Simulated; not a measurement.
The system is NbRu.

```
Ru Nb
1.0
     3.00000    0.00000    0.00000
     0.00000    3.00000    0.00000
     0.00000    0.00000    3.38000
Ru Nb
1 1
Direct
  0.50000 0.50000 0.50000
  0.00000 0.00000 0.00000
```

Base run:

| Item | Value |
| --- | --- |
| Program | unnamed code |
| Functional | PBEsol |
| Potentials or basis | all-electron LAPW, scalar-relativistic |
| Cutoff | 256 eV |
| Density cutoff | 1024 eV |
| Basis error allowed | 0.001 eV/atom |
| k mesh | 9 × 9 × 8 |
| Occupations | fermi-dirac, width 0.05 eV |
| Spin | no spin polarisation |

Its results: pressure 4.6 GPa.

**Question.** After a change of settings the same cell gave: pressure 8.3 GPa. Which change was it?
A. potentials or basis from all-electron LAPW, scalar-relativistic to all-electron LAPW, inner shells corrected to Dirac's equation
B. potentials or basis from all-electron LAPW, scalar-relativistic to all-electron LAPW, non-relativistic
C. functional from PBEsol to LDA
D. potentials or basis from all-electron LAPW, scalar-relativistic to all-electron PAW datasets made for the crystal

**Answer.** B.

Caveats: relativity is left out, which matters for the heavier elements (some runs).

Not every run made on this cell is shown here.

Wall time of the runs with 2 atoms in the input: PBEsol band structure (4 runs), 18 to 28 s each on one thread of Arm Neoverse V2; LDA band structure, 64 s on one thread of Intel Xeon at 2.5 GHz (Skylake/Cascade Lake). The times give a sense of scale, and aren't a controlled comparison. The hosts were shared with other jobs. The program was a development build.
